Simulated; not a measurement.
Here is a calculation.

Contents of input.yaml:

```yaml
crystal:
  lattice: { a: 6.58797805, b: 6.58797805, c: 6.07055873, alpha: 90.0, beta: 90.0, gamma: 120.0 }
  space_group: 160
  reduce_to_primitive: true
  atoms:
    - { symbol: S, wyckoff: "3a", position: [0.0, 0.0, 0.541004] }
    - { symbol: O, wyckoff: "3a", position: [0.0, 0.0, 0.991493] }
    - { symbol: C, wyckoff: "3a", position: [0.0, 0.0, 0.797703] }
hamiltonian:
  xc: { exchange: b88, correlation: pbe }
  pseudopotentials: { kind: paw, source: jth }
  dispersion: d4
kpoints:
  mp_grid: { grid: [7, 7, 7] }
scf:
  occupations: { method: cold, width: 0.1 }
  n_extra_bands: 7
output:
  forces: true
  stress: true
  eigenvalues: true
  dos: { projected: true, de: 0.05, nscf_kmesh: { grid: [11, 11, 11] } }
  write_density: true
  write_potential: true
  elf: true
  volumetric_format: npy
```

Potentials or basis: JTH PAW.

The run is started by

```console
$ dft run input.yaml --threads 2 --pin off --max-ram 5120MiB --backend cpu --events-out ev --progress --plain --runs-dir out
```

Problem. What does it give for the band gap on the k mesh?

Solution. 4.96 eV, indirect (least direct gap 5.07 eV).

Problem. Predict the largest force.

Solution. 0.631 eV/Å.

Problem. Estimate the pressure.

Solution. -1.0 GPa.

Stress tensor (GPa, compression positive):
```
-0.66  0.00  0.00
 0.00 -0.66  0.00
 0.00  0.00 -1.75
```

Caveat: odd divisions of the mesh miss points on the zone boundary, where band edges often lie, so the gap on the mesh can be too wide; the dispersion damping was fitted for another functional or another form of the correction. A k mesh can miss the band edges.

A run of the calculation behind this (3 atoms in its input) needed 27 s (wall time) on 2 threads of AMD EPYC 9R45 (Zen 5). The host was shared with other jobs. The program was a development build.
